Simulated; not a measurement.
# FeO (I4/mmm): notebook, part 2 of 2

Earlier steps stand in the parts before.

## 3. Single point, PBEsol, collinear spin, ferromagnetic start

File input.yaml:

```yaml
crystal:
  lattice:
    - [-1.602103413, 1.602103413, 2.08339225]
    - [1.602103413, -1.602103413, 2.08339225]
    - [1.602103413, 1.602103413, -2.08339225]
  atoms:
    - { symbol: Fe, position: [0.0, 0.0, 0.0], spin: 3.0 }
    - { symbol: O, position: [0.5, 0.5, 0.0] }
hamiltonian:
  xc: pbesol
  pseudopotentials: { kind: paw }
magnetization:
  spin_polarized: true
  initial_magnetization: 3.0
  spin_locking: { lock_magnetization: hard }
kpoints:
  mp_grid: { grid: [10, 10, 10] }
scf:
  occupations: { method: fermi_dirac, width: 0.05 }
  lower_state_search: "off"
output:
  forces: true
  stress: true
  eigenvalues: true
```

Potentials or basis: built-in PAW.

On the command line:

```bash
$ dft run input.yaml --threads 2 --pin off --max-ram 5632MiB --backend cpu --events-out ev --progress --plain --runs-dir out
```

What it wrote:

```text
Warning: output.stress: scf.convergence.dr2_threshold = 1e-7 eV (the SCF's general default) is looser than the 2e-10 eV advised for a printed stress (1e-10 eV for each atom of the cell: 2). What an SCF threshold leaves in a stress goes as its square root, and in the free energy as the threshold itself, and one threshold admits the most on a small cell: of the crystals measured, under no hybrid functional and no lock of the moments, on runs that ended without the residual-converged pass, on stresses that held no estimate of that error, the worst erred by over 100 MPa in a component at 1e-7 eV an atom and by under 5 at 1e-10. Set scf.convergence.dr2_threshold to 2e-10 eV or tighter. The threshold is an SCF's pass mark: one that does not reach it within its budget of iterations ends unconverged, or closes short of it on a stop that the run arms, and scf.convergence.dr2_threshold's page says what that costs each kind of run
Warning: RAYON_NUM_THREADS=2 ignored (pool sized by the plan → 2); use --threads N
Engine: dft, aarch64-unknown-linux-gnu
Pseudopotentials: kind: paw
Pseudopotential: Fe, paw, valence charge 16, recommended cutoff 420 eV (normal), Fe.paw
Pseudopotential: O, paw, valence charge 6, recommended cutoff 420 eV (normal), O.paw
Functional definition: PBEsol
  exchange = pbesol_x
  correlation = pbesol_c
Crystal: 2 atoms, lattice volume = 21.390 Å³
Basis set: ecut = 420 eV, 411 PW (Γ), exchange–correlation on 48×48×48 points (8 copies of the dense FFT grid, shifted against one another)
Bands: 17, of which v1, the nominal top of the filled ones, is band 11 counted from 1 (10 counted from 0)
Symmetry: 16 space group operations
Space group: I4/mmm (ITA 139), of the structure as read, at distance tolerance 2.8e-5 Å
Magnetic group: BNS 139.531 (UNI 1191), of the structure as read, at distance tolerance 2.8e-5 Å
k-points: 102 of 1000
Non-local potential: Fe, projectors of the file, l = 0: 3, l = 1: 2, l = 2: 3, l = 3: 1
Non-local potential: O, projectors of the file, l = 0: 2, l = 1: 2, l = 2: 1
PAW form: soft (Blöchl's): semilocal exchange-correlation on the pseudo side does not see the compensation charge
PAW frozen core: Fe, regenerated for the run's functional, and the local potential with it (the file was generated under x = pbe(κ = 0.804, μ = 0.2195149727645171), c = pbe(β = 0.06672455060314922))
PAW frozen core: O, regenerated for the run's functional, and the local potential with it (the file was generated under x = pbe(κ = 0.804, μ = 0.2195149727645171), c = pbe(β = 0.06672455060314922))
PAW one-centre angular grid: Fe, 590 points (default); XC on 64 Gauss nodes
PAW one-centre angular grid: O, 110 points (default); XC on 64 Gauss nodes
Initial density: superposition of atomic densities (chi_scale 0.1, normalization cell, long waves kept (reshape's long-wave potential 0.00 eV rms))
Starting moments: Σ|m| = 3 μB on 1 of 2 sites
Initial wavefunctions: pseudopotential atomic-orbital guess
Functional: x = pbesol(κ = 0.804, μ = 0.12345679012345678), c = pbesol(β = 0.046)
SCF iter   1: F=—  HF=-5010.669563 eV  |F-HF|=—  |Δ(HF+E_count)|=         —  Δρ=1.99e-1 (↑1.24e-1 ↓1.99e-1)  dr2=2.09e1  dr2_m=3.30e-1  M=3.000 μB ∫|m|=3.000 μB  β_m=0.30  ethr=3.10e-3  ⟨swp⟩=4.4  Hψ=14404  notcnv=0
[... 11 lines left out ...]
SCF 1 converged in 11 iterations: F = -5008.290006 eV  dr2 = 6.18e-9
SCF converged after 11 iterations
Stability checked in part: among states of this total moment the steps that led to this state did not find it unstable. No probe was made; neither looks for a lower state of another moment (fixed_total_moment; see scf.lower_state_search)
Magnetization: 3.0000 μB (12.5000 up, 9.5000 down)
Absolute magnetization: 3.0215 μB (∫|ρ↑−ρ↓|, with the PAW one-centre terms)
Spin contamination: 0.0334 ħ² per cell (⟨S²⟩ above its minimum at these occupations)
Per-site moments (μB) at R_I (Å): [(2.6860302923259174, 0.8593993031250001), (0.08288099380425269, 0.8593993031250001)]
Free energy (F): -5008.290006 eV
Harris-Foulkes:  -5008.290006 eV  (|F-HF|=3.83e-9)
Internal energy: -5008.260647 eV  (E = F + TS)
E sigma→0 (E₀):  -5008.275326 eV
Entropy (-TS):   -0.029358 eV (-14.679 meV/atom)
Fermi energy:    12.790546 (↑ 12.250150, ↓ 13.330943) eV
--- Per-component energies (eV) ---
  E_band       = -290.979098
  E_kinetic    = 513.488729
  E_local      = -2693.014026  (includes V_loc(G=0)·N_el)
  E_nonlocal   = 278.568404
  E_hartree    = 1093.397438
  E_xc         = -185.231031
  E_vxc        = -238.666842  (∫ρ·V_xc dr)
  E_paw        = -1490.635357  (= ΣΔE_a)
  E_vpaw       = -338.150777  (= ΣTr[D̂ρ^β])
  E_aug_tail   = 0.002888  (compensation charges beyond the density's cutoff)
  E_ewald      = -2525.052183
  E_core_change = 0.214490  (= ΣΔE_core)
  E_smearing   = -0.029358  (= −TS)
  E_closure    = 0.000000  (closes the sum)
  Σ components = -5008.290006   (vs F -5008.290006, Δ=0.00e0)
--- Forces (eV/Å), atoms counted from 1 ---
  atom   1  Fe    -0.00000000     0.00000000    -0.00000000
  atom   2  O      0.00000000     0.00000000     0.00000000
  max |Σ_I F_I| component: 1.97e-31 eV/Å
--- Stress (GPa, compression-positive) ---
      -24.655771       0.000000       0.000000
        0.000000     -24.655771      -0.000000
       -0.000000      -0.000000     -27.072464
  P = ⅓ Tr σ = -25.4613 GPa (-254.613 kbar)
--- Band table (eV; the first three rows and the last of 204) ---
  k-point 0 ↑: bands = ["-75.7034", "-41.9940", "-41.8212", "-41.8212", "-7.2060", "9.1605", "9.4176", "9.4176", "9.8528", "9.8528", "10.0557", "10.0970", "10.3230", "13.0298", "28.1750", "29.6749", "29.6749"]
  k-point 1 ↑: bands = ["-75.7029", "-41.9957", "-41.8249", "-41.8221", "-7.1035", "8.1142", "8.8524", "9.1720", "9.7754", "10.1137", "10.1983", "10.5976", "10.9303", "13.8004", "26.8592", "28.6058", "29.0468"]
  k-point 2 ↑: bands = ["-75.7017", "-42.0001", "-41.8345", "-41.8245", "-6.8426", "6.8311", "8.4714", "8.8429", "9.5760", "10.2051", "10.6522", "10.9689", "11.3063", "15.5414", "25.4688", "25.5515", "27.4027"]
  k-point 101 ↓: bands = ["-72.4635", "-38.8978", "-38.6658", "-38.6658", "-5.9110", "6.3886", "8.3370", "8.3370", "11.1841", "13.7778", "13.7778", "13.8801", "13.9097", "19.2260", "22.2294", "23.9821", "27.1006"]
```

Wall time 3.5 s (2 threads of Arm Neoverse V1, shared host); peak memory 0.32 GiB.

What came out:

* Free energy: -5008.2900 eV
* Pressure: -25.5 GPa
* Net moment: 3.00 μB per cell
* Absolute moment: 3.02 μB per cell
* Site moments: Fe +2.69; O +0.08 μB

Stress tensor (GPa, compression positive):
```
-24.66   0.00   0.00
  0.00 -24.66   0.00
  0.00   0.00 -27.07
```

Caveat: the pressure holds a Pulay correction of +0.7 GPa for the finite cutoff; the total moment is fixed, so each spin has its own Fermi level; a cell with one magnetic atom can't hold antiferromagnetic order, which such compounds often take; the PAW data sets come from PBE, with cores solved anew for the run's functional, which leaves a small shift of forces and pressure; the thresholds are loose for stress.

## 4. Single point, PBEsol, collinear spin, ferromagnetic start

Changes to input.yaml since step 3:

```diff
@@ -6,3 +6,3 @@
   atoms:
-    - { symbol: Fe, position: [0.0, 0.0, 0.0], spin: 3.0 }
+    - { symbol: Fe, position: [0.0, 0.0, 0.0], spin: 3.8 }
     - { symbol: O, position: [0.5, 0.5, 0.0] }
@@ -13,3 +13,3 @@
   spin_polarized: true
-  initial_magnetization: 3.0
+  initial_magnetization: 3.8
   spin_locking: { lock_magnetization: hard }
@@ -24 +24,5 @@
   eigenvalues: true
+  write_density: true
+  write_potential: true
+  elf: true
+  volumetric_format: npy
```

On the command line:

```bash
$ dft run input.yaml --threads 2 --pin off --max-ram 5632MiB --backend cpu --events-out ev --progress --plain --runs-dir out
```

It took 4.4 s on 2 threads of Arm Neoverse V1, shared host; peak memory 0.33 GiB.

It converged, with:

```yaml
Free_energy: -5008.6483 eV
Pressure: -18.4 GPa
Net_moment: 3.80 μB per cell
Absolute_moment: 3.81 μB per cell
Site_moments: Fe +3.26; O +0.26 μB
```

Stress tensor (GPa, compression positive):
```
-18.53   0.00   0.00
  0.00 -18.53   0.00
  0.00   0.00 -18.18
```

Caveat: the pressure holds a Pulay correction of +0.7 GPa for the finite cutoff; the total moment is fixed, so each spin has its own Fermi level; a cell with one magnetic atom can't hold antiferromagnetic order, which such compounds often take; the PAW data sets come from PBE, with cores solved anew for the run's functional, which leaves a small shift of forces and pressure; the thresholds are loose for stress.

## 5. Single point, PBEsol, collinear spin, ferromagnetic start

Changes to input.yaml since step 4:

```diff
@@ -6,3 +6,3 @@
   atoms:
-    - { symbol: Fe, position: [0.0, 0.0, 0.0], spin: 3.8 }
+    - { symbol: Fe, position: [0.0, 0.0, 0.0], spin: 4.5 }
     - { symbol: O, position: [0.5, 0.5, 0.0] }
@@ -13,3 +13,3 @@
   spin_polarized: true
-  initial_magnetization: 3.8
+  initial_magnetization: 4.5
   spin_locking: { lock_magnetization: hard }
@@ -24,5 +24 @@
   eigenvalues: true
-  write_density: true
-  write_potential: true
-  elf: true
-  volumetric_format: npy
```

On the command line:

```bash
$ dft run input.yaml --threads 2 --pin off --max-ram 5632MiB --backend cpu --events-out ev --progress --plain --runs-dir out
```

It took 3.4 s on 2 threads of Arm Neoverse V1, shared host; peak memory 0.33 GiB.

It converged, with:

```yaml
Free_energy: -5007.9709 eV
Pressure: -6.3 GPa
Net_moment: 4.50 μB per cell
Absolute_moment: 4.50 μB per cell
Site_moments: Fe +3.58; O +0.47 μB
```

Stress tensor (GPa, compression positive):
```
-8.22  0.00  0.00
 0.00 -8.22  0.00
 0.00  0.00 -2.37
```

Caveat: the pressure holds a Pulay correction of +0.6 GPa for the finite cutoff; the total moment is fixed, so each spin has its own Fermi level; a cell with one magnetic atom can't hold antiferromagnetic order, which such compounds often take; the PAW data sets come from PBE, with cores solved anew for the run's functional, which leaves a small shift of forces and pressure; the thresholds are loose for stress.

## 6. The runs side by side

| fixed moment (μB) | pressure (GPa) | moment (μB) |
| --- | --- | --- |
| 2.2 | -31.1 | 2.20 |
| 3.0 | -25.5 | 3.00 |
| 3.8 | -18.4 | 3.80 |
| 4.5 | -6.3 | 4.50 |

Alike in all rows: task single point; level PBEsol; potentials or basis built-in PAW; spin collinear, ferromagnetic start; cell as given; k mesh 10 × 10 × 10; cutoff (eV) 420; smearing fermi-dirac 0.05 eV.

Caveats: the total moment is fixed, so each spin has its own Fermi level; a cell with one magnetic atom can't hold antiferromagnetic order, which such compounds often take; the PAW data sets come from PBE, with cores solved anew for the run's functional, which leaves a small shift of forces and pressure; the thresholds are loose for stress; the pressure on the cell as given is tens of GPa (some runs).

Total energies depend on the potentials used, so only differences within one code and one set of settings carry meaning.
